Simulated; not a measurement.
Input deck for the program, then the block of the output on the nuclei.

The start is a structure deposited in the COD.

```yaml
crystal:
  lattice:
    - [5.1199999708, 0.0, 0.0]
    - [-2.5599999854, 4.4340500421, 0.0]
    - [0.0, 0.0, 4.12]
  atoms:
    - { symbol: Co, position: [0.833, 0.666, 0.25], spin: 2.0 }
    - { symbol: Co, position: [0.167, 0.833, 0.75], spin: 2.0 }
    - { symbol: Co, position: [0.334, 0.167, 0.25], spin: 2.0 }
    - { symbol: Co, position: [0.167, 0.334, 0.75], spin: 2.0 }
    - { symbol: Co, position: [0.833, 0.167, 0.25], spin: 2.0 }
    - { symbol: Co, position: [0.666, 0.833, 0.75], spin: 2.0 }
    - { symbol: W, position: [0.3333333333, 0.6666666667, 0.25] }
    - { symbol: W, position: [0.6666666667, 0.3333333333, 0.75] }
magnetization:
  spin_polarized: true
kpoints:
  mp_grid: { grid: [11, 11, 11] }
scf:
  occupations: { method: fermi_dirac, width: 0.05 }
hamiltonian:
  xc: pbe
  pseudopotentials: { kind: paw }
output:
  forces: true
  stress: true
  populations: true
  efg: { quadrupole_moments_barn: { Co: 0.42 }, contact_densities: true }
relax:
  f_tol: 0.02
  max_steps: 60
```

```sh
dft run input.yaml --threads 1 --pin off --max-ram 3072MiB --backend cpu --events-out ev --progress --plain --runs-dir out
```

The run relaxes the ions first, and the block belongs to the relaxed positions.

Of the output, the block on the nuclei alone is shown; the set-up, the SCF iterations, energies, forces and stress are cut. One atom of each set with nearly equal values is shown.

```
--- PAW observables at the nuclei: V_zz in 10²¹ V/m², potentials from the cell's mean, atoms counted from 1 ---
  atom   1  Co V_zz =    -1.363628   η = 0.0506   by run symmetry: allowed   C_q = -13.8484 MHz
            electrostatic potential = -3397.036953 V   contact ρ = 114697.916998 e/Å³   contact ρ_s (e/Å³): all electrons -0.704775, valence +0.320781
  atom   7  W  V_zz =    -3.815483   η = 0.0000   by run symmetry: allowed
            electrostatic potential = -14815.250134 V   contact ρ = 8822144.487502 e/Å³   contact ρ_s (e/Å³): all electrons -2.187860, valence -2.127644
```

The relaxation (4 steps) took 4 min of wall time (4 min of CPU time) and 1.5 GiB at its peak, on 1 thread of Intel Xeon 6975P-C (Granite Rapids) (x86_64; 16 cores open to the job, memory cap 3.0 GiB, no GPU), a shared host with a load of 0.5 a core.

With no gap above 0.1 eV, as in a metal, the gradients converge slowly in k; expect changes of a tenth or more on a denser mesh. Without spin–orbit coupling the gradients at and beside W can be off by some per cent, at some sites by more. With these PAW files V_zz is typically within 2 to 3 % of all-electron values, but misses above 10 % occur on Co. The run lost most of its start moments on Co; a state with other moments may lie lower. The magnetic order is the one that the run reached from its start moments, not necessarily the measured one (the real compound may not order at all).
